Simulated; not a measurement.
Input deck for the program, then the block of the output on the nuclei.

The start is a measured structure from the Crystallography Open Database (COD).

```yaml
crystal:
  lattice:
    - [6.9022, -3.86425, 0.0]
    - [6.9022, 3.86425, 0.0]
    - [-4.9371375587, 0.0, 6.6545073993]
  atoms:
    - { symbol: K, position: [0.5, 0.5, 0.0] }
    - { symbol: K, position: [0.971, 0.029, 0.0] }
    - { symbol: Zn, position: [0.04392, 0.95608, 0.5] }
    - { symbol: H, position: [0.3441, 0.5979, 0.3979] }
    - { symbol: H, position: [0.4021, 0.6559, 0.6021] }
    - { symbol: H, position: [0.6987, 0.2573, 0.556] }
    - { symbol: H, position: [0.7427, 0.3013, 0.444] }
    - { symbol: I, position: [0.468105, 0.008535, 0.98624] }
    - { symbol: I, position: [0.991465, 0.531895, 0.01376] }
    - { symbol: I, position: [0.99765, 0.56013, 0.51786] }
    - { symbol: I, position: [0.43987, 0.00235, 0.48214] }
    - { symbol: O, position: [0.5594, 0.0782, 0.877] }
    - { symbol: O, position: [0.9218, 0.4406, 0.123] }
    - { symbol: O, position: [0.0768, 0.6124, 0.7822] }
    - { symbol: O, position: [0.3876, 0.9232, 0.2178] }
    - { symbol: O, position: [0.5601, 0.7229, 0.8708] }
    - { symbol: O, position: [0.2771, 0.4399, 0.1292] }
    - { symbol: O, position: [0.7557, 0.5153, 0.416] }
    - { symbol: O, position: [0.4847, 0.2443, 0.584] }
    - { symbol: O, position: [0.8825, 0.8337, 0.5308] }
    - { symbol: O, position: [0.1663, 0.1175, 0.4692] }
    - { symbol: O, position: [0.19, 0.0592, 0.8313] }
    - { symbol: O, position: [0.9408, 0.81, 0.1687] }
    - { symbol: O, position: [0.7842, 0.2158, 0.5] }
    - { symbol: O, position: [0.3096, 0.6904, 0.5] }
kpoints:
  mp_grid: { grid: [3, 3, 3] }
scf:
  occupations: { method: fermi_dirac, width: 0.02 }
hamiltonian:
  xc: pbe
  pseudopotentials: { kind: paw }
output:
  forces: true
  stress: true
  populations: true
  efg:
    quadrupole_moments_barn: { K: 0.0603, Zn: 0.122, H: 0.00285783, I: -0.68822, O: -0.02558 }
    contact_densities: true
relax:
  f_tol: 0.02
  max_steps: 60
```

```sh
dft run input.yaml --threads 1 --pin off --max-ram 3072MiB --backend cpu --events-out ev --progress --plain --runs-dir out
```

The run relaxes the ions first, and the block belongs to the relaxed positions.

Of the output, the block on the nuclei alone is shown; the set-up, the SCF iterations, energies, forces and stress are cut. One atom of each set with nearly equal values is shown.

```
--- PAW observables at the nuclei: V_zz in 10²¹ V/m², potentials from the cell's mean, atoms counted from 1 ---
  atom   1  K  V_zz =    -1.449109   η = 0.0050   by run symmetry: allowed   C_q = -2.1129 MHz
            electrostatic potential = -2067.062049 V   contact ρ = 34766.857525 e/Å³
  atom   2  K  V_zz =    -1.613048   η = 0.6079   by run symmetry: allowed   C_q = -2.3519 MHz
            electrostatic potential = -2066.841982 V   contact ρ = 34766.888536 e/Å³
  atom   3  Zn V_zz =    -4.618843   η = 0.8297   by run symmetry: allowed   C_q = -13.6253 MHz
            electrostatic potential = -3941.931737 V   contact ρ = 166579.320789 e/Å³
  atom   4  H  V_zz =    +2.690946   η = 0.1494   by run symmetry: allowed   C_q = +0.1859 MHz
            electrostatic potential = -38.624087 V   contact ρ = 2.700441 e/Å³
  atom   6  H  V_zz =    +2.734406   η = 0.1510   by run symmetry: allowed   C_q = +0.1890 MHz
            electrostatic potential = -38.718929 V   contact ρ = 2.706594 e/Å³
  atom   8  I  V_zz =   -52.236260   η = 0.0737   by run symmetry: allowed   C_q = +869.2681 MHz
            electrostatic potential = -8882.812945 V   contact ρ = 1604000.689124 e/Å³
  atom  10  I  V_zz =   -49.796218   η = 0.0948   by run symmetry: allowed   C_q = +828.6631 MHz
            electrostatic potential = -8882.932231 V   contact ρ = 1603999.893043 e/Å³
  atom  12  O  V_zz =   +13.639244   η = 0.1493   by run symmetry: allowed   C_q = -8.4362 MHz
            electrostatic potential = -621.207270 V   contact ρ = 2160.382113 e/Å³
  atom  14  O  V_zz =   +13.577473   η = 0.2207   by run symmetry: allowed   C_q = -8.3980 MHz
            electrostatic potential = -621.317655 V   contact ρ = 2160.276101 e/Å³
  atom  16  O  V_zz =   +14.361309   η = 0.1320   by run symmetry: allowed   C_q = -8.8828 MHz
            electrostatic potential = -621.162838 V   contact ρ = 2160.274188 e/Å³
  atom  18  O  V_zz =   +14.909852   η = 0.1586   by run symmetry: allowed   C_q = -9.2221 MHz
            electrostatic potential = -621.198179 V   contact ρ = 2160.417622 e/Å³
  atom  20  O  V_zz =   +13.199567   η = 0.4020   by run symmetry: allowed   C_q = -8.1642 MHz
            electrostatic potential = -621.077104 V   contact ρ = 2160.206669 e/Å³
  atom  22  O  V_zz =   +15.402123   η = 0.1337   by run symmetry: allowed   C_q = -9.5265 MHz
            electrostatic potential = -621.069401 V   contact ρ = 2160.203005 e/Å³
  atom  24  O  V_zz =   -13.429343   η = 0.5336   by run symmetry: allowed   C_q = +8.3063 MHz
            electrostatic potential = -620.441843 V   contact ρ = 2153.655153 e/Å³
  atom  25  O  V_zz =   -12.294701   η = 0.5905   by run symmetry: allowed   C_q = +7.6045 MHz
            electrostatic potential = -620.412651 V   contact ρ = 2154.235928 e/Å³
```

The relaxation (11 steps) took 4.6 min of wall time (4.6 min of CPU time) and 0.96 GiB at its peak, on 1 thread of Intel Xeon 6975P-C (Granite Rapids) (x86_64; 44 cores open to the job, memory cap 3.0 GiB, no GPU), a shared host with a load of 0.8 a core.

Without spin–orbit coupling the gradients at and beside I can be off by some per cent, at some sites by more. The lattice is static: at room temperature water may turn and average the couplings of its hydrogen.
